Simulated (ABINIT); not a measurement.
## SnS in ABINIT: the effect of functional

The system is SnS.

```xyz
2
Lattice="0.0000 3.2651 3.2651 3.2651 0.0000 3.2651 3.2651 3.2651 0.0000" Properties=species:S:1:pos:R:3 pbc="T T T"
Sn    0.0000    0.0000    0.0000
S     1.6326    1.6326    1.6326
```

Measurements of this composition are mostly on another form, of space group No. 62.

Alike in all runs:

- Program: ABINIT 10.8.3 (patched build)
- Task: band structure
- k mesh: 7 × 7 × 7
- Occupations: fermi-dirac, width 0.05 eV
- Spin: no spin polarisation

```tsv
functional	potentials or basis	cutoff	gap on the mesh (eV)
LDA	JTH PAW LDA v2.0	599 eV	0.29
PBEsol	JTH PAW PBE v2.0	599 eV	0.32
r2SCAN	JTH PAW PBE v2.0	707 eV	?
TB-mBJ	JTH PAW LDA v2.0	707 eV	1.14
```

Problem. What does the run with functional r2SCAN give?

Solution. gap on the mesh 0.46 eV.

Caveats: spin-orbit coupling is left out, which moves the levels of the heavy elements; the mesh misses the band edges, which the band path finds closer together; the constant c of TB-mBJ comes from the pseudo density here, which moves gaps by up to 0.3 eV between sets of potentials (some runs).

Wall-clock times with 2 atoms in the input: LDA band structure, 1.7 min; PBEsol band structure, 1.7 min; r2SCAN band structure, 8.7 min; TB-mBJ band structure, 14 min. They ran on one thread of Intel Xeon Platinum 8488C (Sapphire Rapids). Launch command: `abinit run.abi > log 2>&1`. Each time covers all that its run computed. The hosts were shared with other jobs.
